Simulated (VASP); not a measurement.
BiTeI:

```
CELL_PARAMETERS angstrom
4.39569 0.00000 0.00000
-2.19784 3.80678 0.00000
0.00000 0.00000 7.22272
ATOMIC_POSITIONS crystal
Bi 0.00000 0.00000 0.92134
Te 0.66667 0.33333 0.68688
I 0.33333 0.66667 0.21109
```

The cell is a database's computed one.

- Program: VASP 6.6.1
- Task: relaxation of cell and atoms
- Functional: PBE
- Potentials or basis: VASP PAW PBE potentials, release 64 (Bi_d, Te, I)
- Cutoff: 600 eV
- k mesh: 9 × 9 × 4
- Occupations: gaussian, width 0.03 eV
- Spin: no spin polarisation

At the start: pressure 0.7 GPa; volume 40.29 Å³/atom.

Question: How do energy, volume and symmetry change on relaxing?

Answer: Over 19 steps the energy falls by 2.9 meV/atom and the volume is 42.43 Å³/atom (+5.3 %); space group P3m1 (No. 156, to 0.05 Å).

The path:
| step | energy change (eV) | largest force (eV/Å) | pressure (GPa) | volume (Å³) |
| --- | --- | --- | --- | --- |
| 1 | 0.0000 | 0.1134 | 0.67 | 120.86 |
| 2 | -0.0036 | 0.1299 | -0.26 | 123.84 |
| 3 | -0.0046 | 0.0556 | 0.02 | 122.90 |
| 4 | -0.0046 | 0.0595 | 0.02 | 122.94 |
| 5 | -0.0049 | 0.0530 | 0.06 | 123.10 |
| 6 | -0.0055 | 0.0435 | -0.01 | 123.59 |
| 7 | -0.0059 | 0.0370 | -0.04 | 124.56 |
| 8 | -0.0061 | 0.0330 | -0.01 | 124.65 |
| 9 | -0.0068 | 0.0207 | 0.04 | 124.92 |
| 10 | -0.0074 | 0.0425 | 0.15 | 125.45 |
| 11 | -0.0079 | 0.0327 | 0.09 | 125.89 |
| 12 | -0.0083 | 0.0520 | -0.07 | 126.92 |
| 13 | -0.0086 | 0.0376 | -0.05 | 127.06 |
| 14 | -0.0088 | 0.0131 | 0.00 | 127.43 |
| 15 | -0.0088 | 0.0147 | -0.01 | 127.39 |
| 16 | -0.0088 | 0.0156 | -0.02 | 127.38 |
| 17 | -0.0087 | 0.0244 | -0.04 | 127.22 |
| 18 | -0.0088 | 0.0160 | -0.01 | 127.36 |
| 19 | -0.0088 | 0.0064 | 0.00 | 127.30 |

Final structure:
```xyz
3
Lattice="4.4244 0.0000 0.0000 -2.2122 3.8317 0.0000 0.0000 0.0000 7.5090" Properties=species:S:1:pos:R:3 pbc="T T T"
Bi    0.0000    0.0000    6.9292
Te    2.2122    1.2772    5.2255
I     0.0000    2.5544    1.5063
```

Caveat: this functional lacks dispersion, which binds the layers, so the pressure and a relaxed spacing across them are unreliable.

Timing: the PBE cell relaxation behind this (3 atoms in its input) took 8.6 min of wall time on one MPI rank of Intel Xeon Platinum 8488C (Sapphire Rapids). Command: `mpirun -np 1 vasp_std > vasp.out`. The host was shared, so the time is rough.
